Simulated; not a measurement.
# AlP: energy along a strain

AlP, F-43m, a = 5.451 Å (as given, not relaxed at this level: 1.0 GPa). The program: PBEsol, PAW, 420 eV, Γ-centred 8×8×8 mesh on 2 atoms, Gaussian smearing 0.05 eV; no spin polarisation. Cell vectors (Å): 0.000 2.725 2.725; 2.725 0.000 2.725; 2.725 2.725 0.000. The cell is strained by x per cent times the pattern (1 0 0 0 0 0) in the order xx yy zz yz xz xy (engineering shears), with fractional coordinates held. y is the free energy over the start, V0 = 20.246 Å³/atom. Points with a strain past 8.5 % were computed too (3) and aren't used here.

```
x (%) y (meV/atom)
-7.50             ?
-5.00         27.18
-2.50          8.26
 0.00          0.00
 2.50          2.13
 5.00         14.32
 7.50         36.15
```

Fit y = c1 x + c2 x² + c3 x³ to the other rows, get the stiffness along the pattern, and predict the missing energy.

Least squares on the rows shown. y = −1.1970 x + 0.82981 x² − 0.0036579 x³. The clamped-ion stiffness p·C·p = 2 × 8.298 eV × 160.2 / 20.246 Å³ = 131 GPa, which is C11 in these axes (second derivative at the start, which stands under stress). At x = -7.50 the fit asked for gives 57.20 meV/atom. The run gave 56.97 meV/atom, so the fit is 0.23 meV/atom too high, 0.4 % of the span of the series, against an rms of 0.01 meV/atom on the fitted rows. The row lies outside the fitted range. With a term in x⁴ added, a fit to the same known rows predicts 56.95 meV/atom, so most of the miss is curvature that the known rows already hold.

Run times: 10 of the runs behind this (PBEsol single point; inputs of 2 atoms) took 0.75 to 1.8 s of wall time each (median 1.3 s), on one thread (processor not recorded). Launch command: `dft run input.yaml --threads 1 --pin off --max-ram 1228MiB --backend cpu --events-out ev --progress --plain --runs-dir out`. The program was a development build.
